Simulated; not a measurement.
# Property card for CuPd

Method: DFT PBE, scalar-relativistic, plane waves, PAW.

Cutoff 420 eV; k points 14×14×14 on the computed 2-atom cell (Γ-centred); Gaussian smearing, width 0.10 eV; no spin polarisation.

The structure is relaxed at this level of theory with its symmetry kept. Whether it is the stable form of this composition wasn't checked.

```cif
data_structure
_symmetry_space_group_name_H-M 'P 1'
_symmetry_Int_Tables_number 1
_cell_length_a 3.0148
_cell_length_b 3.0148
_cell_length_c 3.0148
_cell_angle_alpha 90.000
_cell_angle_beta 90.000
_cell_angle_gamma 90.000
_cell_volume 27.40
loop_
_atom_site_label
_atom_site_type_symbol
_atom_site_fract_x
_atom_site_fract_y
_atom_site_fract_z
_atom_site_occupancy
Cu1 Cu 0.00000 0.00000 0.00000 1
Pd1 Pd 0.50000 0.50000 0.50000 1
```

(1) Formation energy from the elements' standard states (uncorrected)?

(2) Density of states at the Fermi level?

(3) Löwdin character within 0.5 eV of the Fermi level?

(4) Bader charges (e)?

Answers

(1) -0.115 eV/atom.

(2) 0.99 states/eV per cell.

(3) Pd 4d 57 %, Cu 3d 33 %.

(4) Cu (1 in the cell) 0.24, Pd (1 in the cell) -0.24.

Run times: 3 timed runs behind this took 4.8 to 25 s of wall time each, on one thread (processor not recorded). Of these: PBE single point, 25 s. Launch command of the longest: `dft run input.yaml --threads 1 --pin off --max-ram 2560MiB --backend cpu --events-out ev --progress --plain --runs-dir out`. The program was a development build.
